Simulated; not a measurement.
La₅Al₂Ru₃, one structure, two calculations

Cell: a computed structure from the Materials Project (it need not be an observed phase).

Space group I2_13 (No. 199); a = 9.9747 Å.

| site | Wyckoff | site symmetry | x | y | z |
| --- | --- | --- | --- | --- | --- |
| La1 | 12b | 2.. | 0.4399 | 0.0000 | 0.2500 |
| La7 | 8a | .3. | 0.1056 | 0.1056 | 0.1056 |
| Al | 8a | .3. | 0.2067 | 0.7067 | 0.7933 |
| Ru | 12b | 2.. | 0.3672 | 0.5000 | 0.7500 |

One atom of each set is listed; the run and its k-mesh use a cell of 20 atoms with edges of 8.64, 8.64, 8.64 Å.

First run. The numbers come from a DFT calculation (PBE, plane waves and PAW, scalar-relativistic, 420 eV cutoff, Γ-centred 5×5×5 k-points, Fermi–Dirac smearing 0.05 eV).

```json
{"site": "La1", "V_zz (10²¹ V/m²)": "10.73", "η": "0.73"}
{"site": "La7", "V_zz (10²¹ V/m²)": "-2.89", "η": "0.00"}
{"site": "Al", "V_zz (10²¹ V/m²)": "2.76", "η": "0.00"}
{"site": "Ru", "V_zz (10²¹ V/m²)": "-13.52", "η": "0.74"}
```

Second run. The same atoms and settings, except that the functional is r2SCAN and the cutoff is 500 eV.

(1) What does the second run give?

## Answers

(1) 

```
site    V_zz     η  change of V_zz
 La1   12.54  0.64           +1.81
 La7   -3.46  0.00           -0.57
  Al    2.48  0.00           -0.28
  Ru  -15.75  0.78           -2.23
```

The largest change of V_zz is on Ru, from -13.52 to -15.75. In per cent, |V_zz| changes by +17 to +20 on La, -10 on Al, +16 on Ru (all sites that start above 2).

With no gap above 0.1 eV, as in a metal, the gradients can converge slowly in k. Without spin–orbit coupling (the program notes it for La and Ru) the gradients can shift by some per cent, and by up to a factor of two, as the program warns.
For the first run: With these PAW files V_zz is typically within 2 to 3 % of all-electron values, but misses above 10 % occur on Ru.
For the second run: With these PAW files V_zz is typically within 2 to 3 % of all-electron values, but misses above 10 % occur on Al, Ru.

Time and hardware: of two timed runs behind this (inputs of 20 atoms), the shorter took 2 min of wall time and the longer 4.1 min, on one thread of Arm Neoverse V2. Launch command: `dft run input.yaml --threads 1 --pin off --max-ram 2560MiB --backend cpu --events-out ev --progress --plain --runs-dir out`. The hosts were shared with other jobs. The program was a development build.
